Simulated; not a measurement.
**KRbTi₄P₆O₂₄: Coordination and ⁴⁷Ti quadrupole coupling**

Cell: a computed structure from the Materials Project (it need not be an observed phase).

Space group R-3:H (No. 148); a = 8.4552, c = 23.6106 Å, γ = 120.00°.

```csv
site,Wyckoff,site symmetry,x,y,z
K,3a,-3.,0.0000,0.0000,0.0000
Rb,3b,-3.,0.0000,0.0000,0.5000
Ti3,6c,3.,0.0000,0.0000,0.6503
Ti4,6c,3.,0.0000,0.0000,0.1502
P,18f,1,0.0521,0.3857,0.4166
O13,18f,1,0.5439,0.7255,0.4682
O16,18f,1,0.8487,0.0592,0.3016
O25,18f,1,0.8005,0.8312,0.3997
O28,18f,1,0.3638,0.4983,0.5669
```

One atom of each set is listed; the run and its k-mesh use a cell of 36 atoms with edges of 9.26, 9.26, 9.26 Å.

Method: Kohn–Sham DFT, PBE, plane waves and PAW, scalar-relativistic, 420 eV cutoff, Γ-centred 3×3×3 k-points, Fermi–Dirac smearing 0.02 eV.

Q(⁴⁷Ti) = 302.0 mb.

Q: Rank these Ti sites by |C_Q|, smallest first.
A. Ti3: 6 O at 1.95–1.97 Å
B. Ti4: 6 O at 1.96–1.97 Å

A: A (3.52 MHz, η = 0.00), B (4.39 MHz, η = 0.00).

An axis of threefold or higher order runs through Ti3 and Ti4, so V_zz lies along it and η is zero. Like point charges on the first shell alone (each adding as 1/d³) would give the same order.

Run time: the run behind this (36 atoms in its input) took 61 s on one thread of Arm Neoverse V2. Command: `dft run input.yaml --threads 1 --pin off --max-ram 2560MiB --backend cpu --events-out ev --progress --plain --runs-dir out`. The host was shared with other jobs. The program was a development build.
